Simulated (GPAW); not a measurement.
# TiS (P-6m2) in GPAW: convergence with convergence criteria

Aim: find how far convergence criteria must go before the results for TiS settle, at LDA. This setting moves, with any that are tied to it; all else stays.

Program: GPAW 26.7.0. These are calculated values, not measurements. Logs are shortened: lines on timing, memory, paths and dates and some standing lists are left out, and cuts for length are marked. The log counts tension as positive stress, the text compression.

### 1 The structure

Symmetry: P-6m2, No. 187, hexagonal system. The conventional cell has a = 3.267 Å, b = 3.267 Å, c = 3.217 Å, α = 90.00°, β = 90.00°, γ = 120.00°. Ti (site symmetry -6m2) is surrounded by 6 S at 2.48 Å. S (site symmetry -6m2) is surrounded by 6 Ti at 2.48 Å.

The cell comes from a database or a generator and needn't be the stable form of this composition.

### 2 With convergence criteria density=0.001 energy=0.01 eigenstates=0.0001

Input file run.py:

```python
from ase import Atoms
from ase.dft.bandgap import bandgap
from ase.io import write
from ase.units import GPa
from gpaw import GPAW, PW

atoms = Atoms(['Ti', 'S'],
              cell=[[3.2671707815, 0.0, 0.0],
                    [-1.6335853908, 2.8294528953, 0.0],
                    [0.0, 0.0, 3.21706211]],
              scaled_positions=[[0.6666666667, 0.3333333333, 0.0],
                                [0.0, 0.0, 0.5]],
              pbc=True)

calc = GPAW(mode=PW(600),
            xc='LDA',
            kpts={'size': (7, 7, 6), 'gamma': True},
            occupations={'name': 'fermi-dirac', 'width': 0.05},
            nbands=19,
            convergence={'density': 0.001, 'energy': 0.01, 'eigenstates': 0.0001},
            maxiter=100,
            txt='gpaw.txt')
atoms.calc = calc
energy = atoms.get_potential_energy()
forces = atoms.get_forces()
stress = atoms.get_stress()
calc.write('gs.gpw')
write('result.traj', atoms)
print(f'Energy: {energy:.6f} eV')
print('Forces (eV/A):')
print(forces.round(4))
print('Stress (GPa):', (stress / GPa).round(3))
print('Fermi level:', round(calc.get_fermi_level(), 4), 'eV')
print(f'Gap: {bandgap(calc)[0]:.4f} eV, direct: {bandgap(calc, direct=True)[0]:.4f} eV')
```

Potentials or basis: the program's PAW data sets (release 1.2.1) made for this functional, pw.

The run is started by

```sh
$ OMP_NUM_THREADS=1 python run.py
```

gpaw.txt:

```text
__  _  _
 | _ |_)|_||  |
 |__||  | ||/\| - 26.7.0

Input parameters:
  mode=PW(ecut=600.0),
  convergence={'density': 0.001, 'energy': 0.01, 'eigenstates': 0.0001},
  kpts=MonkhorstPack(size=(7, 7, 6), gamma=True),
  maxiter=100,
  nbands=19,
  occupations=Occupations(name='fermi-dirac', width=0.05),
  xc=XC(name='LDA')

Diagonalizing LCAO Hamiltonian
Converting LCAO to pw mode

       S

            Ti

Atoms  # Å, Bohr magnetons
|   | symbol |        x |        y |        z |    initial magnetic moments |
|---|--------|----------|----------|----------|-----------------------------|
| 0 |     Ti | 1.633585 | 0.943151 | 0.000000 | ( 0.0000,  0.0000,  0.0000) |
| 1 |      S | 0.000000 | 0.000000 | 1.608531 | ( 0.0000,  0.0000,  0.0000) |

Unit cell  # Å
| periodic |         x |        y |        z |  lengths |     angles |
|----------|-----------|----------|----------|----------|------------|
|      yes |  3.267171 | 0.000000 | 0.000000 | 3.267171 |  90.000000 |
|      yes | -1.633585 | 2.829453 | 0.000000 | 3.267171 |  90.000000 |
|      yes |  0.000000 | 0.000000 | 3.217062 | 3.217062 | 120.000000 |

Number of symmetries: 12
Symmetry operations  # r_c * U_cc + t_c -> r_c
|    | kind |            matrix            |
|----|------|------------------------------|
|  0 |  σ   |  1, 1, 0,  0,-1, 0,  0, 0, 1 |
|  1 |  C2  |  1, 1, 0,  0,-1, 0,  0, 0,-1 |
|  2 |  E   |  1, 0, 0,  0, 1, 0,  0, 0, 1 |
|  3 |  σ   |  1, 0, 0,  0, 1, 0,  0, 0,-1 |
|  4 |  C3  |  0, 1, 0, -1,-1, 0,  0, 0, 1 |
|  5 |  S3  |  0, 1, 0, -1,-1, 0,  0, 0,-1 |
|  6 |  σ   |  0,-1, 0, -1, 0, 0,  0, 0, 1 |
|  7 |  C2  |  0,-1, 0, -1, 0, 0,  0, 0,-1 |
|  8 |  σ   | -1, 0, 0,  1, 1, 0,  0, 0, 1 |
|  9 |  C2  | -1, 0, 0,  1, 1, 0,  0, 0,-1 |
| 10 |  C3  | -1,-1, 0,  1, 0, 0,  0, 0, 1 |
| 11 |  S3  | -1,-1, 0,  1, 0, 0,  0, 0,-1 |

BZ-sampling:
  Number of BZ points: 294
  Number of IBZ points: 32

  Monkhorst-Pack size: [7, 7, 6]
  Monkhorst-Pack shift: [0.0, 0.0, 0.08333333333333333]

K-points  # in reciprocal-cell coordinates
|     |                                coordinates |     weight |
|-----|--------------------------------------------|------------|
|   0 | (  0.00000000,   0.00000000,   0.00000000) | 0.00340136 |
|   1 | (  0.00000000,   0.00000000,   0.16666667) | 0.00680272 |
|   2 | (  0.00000000,   0.00000000,   0.33333333) | 0.00680272 |
|   3 | (  0.00000000,   0.00000000,   0.50000000) | 0.00340136 |
|   4 | (  0.14285714,   0.00000000,   0.00000000) | 0.02040816 |
|   5 | (  0.14285714,   0.00000000,   0.16666667) | 0.04081633 |
|   6 | (  0.14285714,   0.00000000,   0.33333333) | 0.04081633 |
|   7 | (  0.14285714,   0.00000000,   0.50000000) | 0.02040816 |
|   8 | (  0.28571429,  -0.14285714,   0.00000000) | 0.02040816 |
|   9 | (  0.28571429,  -0.14285714,   0.16666667) | 0.04081633 |
| ... |                                            |            |
|  31 | (  0.42857143,   0.42857143,   0.50000000) | 0.02040816 |

Plane wave coefficients: 1021
Cutoff: 600.0 eV

Spin-components: 1 (collinear spins)
Bands:           19
Projectors:      11
Spin-degeneracy: 2
Datatype:        complex128

Parallelization:
  kpt:    1
  domain: 1
  band:   1

Density:
  Valence electrons: 18.0
  Components: 1
  Grid points: [20 20 20]
  Charge: 0.0  # |e|

Potential:
  Grid points: [20 20 20]

species:
  Ti:
    name:    Titanium
    Z:       22.0
    valence: 12
    core:    10
    charge:  0.0  # [|e|]
    compensation charges:
      type: gauss
      rc: 0.38  # [Å]
      lmax: 2
    cutoffs:
      filter: 2.23  # [Å]
      core: 1.02  # [Å]
    projectors
    | kind |    occ | energy [eV] | rcut [Å] |
    |------|--------|-------------|----------|
    |   3s |  2.000 |     -62.257 |    1.270 |
    |   4s |  2.000 |      -4.593 |    1.270 |
    |   3p |  6.000 |     -38.791 |    1.058 |
    |   4p |  0.000 |      -1.536 |    1.058 |
    |   3d |  2.000 |      -4.463 |    1.058 |
    |    d |        |      22.748 |    1.058 |

    Using partial waves for Ti as LCAO basis

  S:
    name:    Sulfur
    Z:       16.0
    valence: 6
    core:    10
    charge:  0.0  # [|e|]
    compensation charges:
      type: gauss
      rc: 0.24  # [Å]
      lmax: 2
    cutoffs:
      filter: 1.77  # [Å]
      core: 1.66  # [Å]
    projectors
    | kind |    occ | energy [eV] | rcut [Å] |
    |------|--------|-------------|----------|
    |   3s |  2.000 |     -17.278 |    0.974 |
    |   3p |  4.000 |      -7.106 |    0.979 |
    |    s |        |       9.933 |    0.974 |
    |    p |        |      20.105 |    0.979 |
    |    d |        |       0.000 |    0.900 |

    Using partial waves for S as LCAO basis

Reference energy: -33998.533003  # eV

eigensolver:
  PPCG
  Converge bands: occupied
  niter=2

density mixing:
  MSR1-Mixer
  Pratt-step length: 0.05
  Maximum mixing coefficient: 0.75
  Old densities: 10
  SVD Regularization: 0.005
  Good broyden scale: 1.0
  Trust region scale: 1.0
  Backstep threshold: 4.0
  History deletion threshold: 6.0
  Fourier metric: weight=20.0, sigma=0.015

occupation numbers:
  Fermi-Dirac:
    width: 0.0500  # eV

poisson solver:
  ecut: 4800.0  # eV

xc functional:
  name: None

convergence criteria:
- Maximum integral of absolute [dens]ity change: 0.001 electrons / valence electron
- Maximum [total energy] change in last 3 cyles: 0.01 eV / valence electron
- Maximum integral of absolute [eigenst]ate change: 0.0001 eV^2 / valence electron
maximum number of iterations: 100

SCF iterations
|iter     | |      energy | eigst |  dens |
|---------|-|-------------|-------|-------|
|iter:   1| |  -15.592173 | +0.33 |       |
|iter:   2| |  -15.565695 | -2.11 | -1.34 |
|iter:   3| |  -15.482553c| -2.17 | -1.39 |
|iter:   4| |  -15.485831c| -3.30 | -1.80 |
|iter:   5| |  -15.486697c| -3.64 | -2.10 |
|iter:   6| |  -15.486750c| -4.63c| -2.80 |
|iter:   7| |  -15.486753c| -5.33c| -3.59c|

Converged in 7 steps
Energy contributions relative to reference atoms: (reference = -33998.533003)

Energy contributions:
  Kinetic:          10.632040
  Coulomb:         -10.233689
  Zero:              0.033158
  External:          0.000000
  Xc:              -15.916253
  Entropy:          -0.004020
  Spinorbit:         0.000000
  ----------------------------
  Free energy:     -15.488763
  Extrapolated:    -15.486753

dipole moment: (-3.008156, -10.307637, -10.262695)  # |e|*Ang

Fermi level: 10.049
Eigenvalues  # (at kpt = [0.000, 0.000, 0.000])
| band index |      eig [eV] | occ [0-2] |
|------------|---------------|-----------|
|          0 |       -46.646 |     2.000 |
|          1 |       -23.292 |     2.000 |
|          2 |       -23.108 |     2.000 |
|          3 |       -23.108 |     2.000 |
|          4 |        -5.663 |     2.000 |
|          5 |         6.870 |     2.000 |
[... 9 lines left out ...]
|         15 |        18.347 |     0.000 |
|         16 |        18.347 |     0.000 |
|        ... |               |           |
|         18 |        23.754 |     0.000 |

No gap
No difference between direct/indirect transitions

Forces  # eV/Ang
|        x |       y |       z |
|----------|---------|---------|
|  0.00000 | 0.00000 | 0.00000 |  # Ti   0
| -0.00000 | 0.00000 | 0.00000 |  # S    1

Stress tensor  # eV/Ang^3
|        x |        y |        z |
|----------|----------|----------|
| 0.054969 | 0.000000 | 0.000000 |
| 0.000000 | 0.054969 | 0.000000 |
| 0.000000 | 0.000000 | 0.061792 |

# Writing to gs.gpw (mode='')
```

stdout:

```text
Energy: -15.486753 eV
Forces (eV/A):
[[ 0.  0.  0.]
 [-0.  0.  0.]]
Stress (GPa): [8.807 8.807 9.9   0.    0.    0.   ]
Fermi level: 10.0489 eV
Gap: 0.0000 eV, direct: 0.0000 eV
```

Run time: 6.5 s. Hardware: 1 thread of Arm Neoverse V2, shared host; peak memory 0.14 GiB.

What came out:

| Item | Value |
| --- | --- |
| Free energy | -15.4888 eV |
| Pressure | -9.2 GPa |
| Band gap on the k mesh | none (metal or under the smearing width) |

### 3 With convergence criteria default

Edit run.py of step 2 so:

```diff
@@ -19,3 +19,2 @@
             nbands=19,
-            convergence={'density': 0.001, 'energy': 0.01, 'eigenstates': 0.0001},
             maxiter=100,
```

Potentials or basis: the program's PAW data sets (release 1.2.1) made for this functional, pw.

The run is started by

```sh
$ OMP_NUM_THREADS=1 python run.py
```

Run time: 7.9 s. Hardware: 1 thread of Arm Neoverse V2, shared host; peak memory 0.14 GiB.

Results (log left out):

| Property | Result |
| --- | --- |
| Free energy | -15.4888 eV |
| Pressure | -9.1 GPa |
| Band gap on the k mesh | none (metal or under the smearing width) |

### 4 With convergence criteria density=1e-05 energy=1e-05

Edit run.py of step 3 so:

```diff
@@ -19,2 +19,3 @@
             nbands=19,
+            convergence={'density': 1e-05, 'energy': 1e-05},
             maxiter=100,
```

The run is started by

```sh
$ OMP_NUM_THREADS=1 python run.py
```

Run time: 8.3 s. Hardware: 1 thread of Arm Neoverse V2, shared host; peak memory 0.14 GiB.

The run converged. Its results:

```yaml
Free_energy: -15.4888 eV
Pressure: -9.1 GPa
Band_gap_on_the_k_mesh: none (metal or under the smearing width)
```

### 5 With convergence criteria density=1e-05 forces=0.0001

Edit run.py of step 4 so:

```diff
@@ -19,3 +19,3 @@
             nbands=19,
-            convergence={'density': 1e-05, 'energy': 1e-05},
+            convergence={'density': 1e-05, 'forces': 0.0001},
             maxiter=100,
```

The run is started by

```sh
$ OMP_NUM_THREADS=1 python run.py
```

Wall time 8.7 s (1 thread of Arm Neoverse V2, shared host); peak memory 0.14 GiB.

It converged, with:

```
Free energy            : -15.4888 eV
Pressure               : -9.1 GPa
Band gap on the k mesh : none (metal or under the smearing width)
```

### 6 With convergence criteria density=1e-06 energy=1e-06 eigenstates=1e-10

Edit run.py of step 5 so:

```diff
@@ -19,3 +19,3 @@
             nbands=19,
-            convergence={'density': 1e-05, 'forces': 0.0001},
+            convergence={'density': 1e-06, 'energy': 1e-06, 'eigenstates': 1e-10},
             maxiter=100,
```

Potentials or basis: the program's PAW data sets (release 1.2.1) made for this functional, pw.

The run is started by

```sh
$ OMP_NUM_THREADS=1 python run.py
```

Run time: 9.4 s. Hardware: 1 thread of Arm Neoverse V2, shared host; peak memory 0.14 GiB.

Results (log left out):

```
Free energy            : -15.4888 eV
Pressure               : -9.1 GPa
Band gap on the k mesh : none (metal or under the smearing width)
```

### 7 The series at a glance

```
                        convergence criteria  energy less the tightest run, at zero smearing (meV/atom)  SCF cycles  CPU time (s)  peak memory (GiB)
density=0.001 energy=0.01 eigenstates=0.0001                                                       0.00           7           6.5               0.14
                                     default                                                       0.00           9           7.9               0.14
                  density=1e-05 energy=1e-05                                                       0.00          10           8.3               0.14
                 density=1e-05 forces=0.0001                                                       0.00          11           8.7               0.14
density=1e-06 energy=1e-06 eigenstates=1e-10                                                       0.00          11           9.4               0.14
```

Against the tightest run, the energy stays within 1 meV/atom from density=0.001 energy=0.01 eigenstates=0.0001 on. The tightest run that finished is the yardstick and may itself not be fully converged.
